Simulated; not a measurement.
A plane-wave DFT run (scalar-relativistic PAW potentials unless the input names others): input and command.

```yaml
crystal:
  lattice:
    - [3.9912537769, 0.0, 0.0]
    - [0.0, 3.9912537769, 0.0]
    - [0.17960642, 0.0, 3.9912537769]
  atoms:
    - { symbol: K, position: [0.5, 0.5, 0.5] }
    - { symbol: Mg, position: [0.0, 0.0, 0.0] }
    - { symbol: F, position: [0.0, 0.5, 0.0] }
    - { symbol: F, position: [0.0, 0.0, 0.5] }
    - { symbol: F, position: [0.5, 0.0, 0.0] }
basis:
  ecutwfc: "20 eV"
kpoints:
  mp_grid: { grid: [6, 6, 6] }
hamiltonian:
  xc: pbesol
scf:
  occupations: { method: gaussian, width: 0.02 }
  max_iter: 80
output:
  forces: true
  eigenvalues: true
  stress: true
```

```bash
dft run input.yaml --threads 1 --pin off --max-ram 2560MiB --backend cpu --events-out ev --progress --plain --runs-dir out
```

Q: What is wrong with this input?

A: The program refuses it, because of a cutoff far too low (basis.ecutwfc: 420 → "20 eV"). With the sound run's settings it is accepted.

Abridged log:
```
Error: inconsistent input (basis.ecutwfc, kpoints): the smallest per-k basis holds n_pw = 8 plane waves (k-point 61, counted from 0 among those solved) but the deck needs at least 21 band(s) per channel, and no run solves more bands than the smallest per-k basis has plane waves; raise basis.ecutwfc until the smallest per-k basis, which caps the automatic band count, holds at least 21 plane waves
```